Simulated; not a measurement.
## Li3BrO: computed properties

These are results of DFT PBE, scalar-relativistic, plane waves, PAW, not measurements.

Plane waves to 420 eV, a k mesh through Γ of 6×6×6 on the computed 5-atom cell and Gaussian smearing (0.02 eV); no spin polarisation.

The structure is relaxed at this level of theory with its symmetry kept. Whether it is the stable form of this composition wasn't checked.

```cif
data_structure
_symmetry_space_group_name_H-M 'Pm-3m'
_symmetry_Int_Tables_number 221
_cell_length_a 3.9872
_cell_length_b 3.9872
_cell_length_c 3.9872
_cell_angle_alpha 90.000
_cell_angle_beta 90.000
_cell_angle_gamma 90.000
_cell_volume 63.39
loop_
_atom_site_label
_atom_site_type_symbol
_atom_site_symmetry_multiplicity
_atom_site_Wyckoff_symbol
_atom_site_fract_x
_atom_site_fract_y
_atom_site_fract_z
_atom_site_occupancy
Li1 Li 3 d 0.50000 0.00000 0.00000 1
Br1 Br 1 b 0.50000 0.50000 0.50000 1
O1 O 1 a 0.00000 0.00000 0.00000 1
```

```json
{"Space group": "Pm-3m (No. 221)", "Volume per atom": "85.5 bohr³", "Formation energy from the elements' standard states (Br, Hg as crystals; uncorrected)": "-1.696 eV/atom", "Kohn–Sham band gap": "4.40 eV", "Löwdin character of the top 1 eV of the valence band": "O 2p 83 %, Br 4p 11 %", "Bader charges (e)": "Li (3 in the cell) 0.88, Br (1 in the cell) -0.94, O (1 in the cell) -1.70"}
```

Timing: 4 timed runs behind this took 3.3 to 82 s of wall time each, on one thread of Intel Xeon at 2.5 GHz (Skylake/Cascade Lake), where recorded. Of these: PBE single point, 82 s. Launch command of the longest: `dft run input.yaml --threads 1 --pin off --max-ram 2560MiB --backend cpu --events-out ev --progress --plain --runs-dir out`. Some hosts were shared with other jobs. The program was a development build.
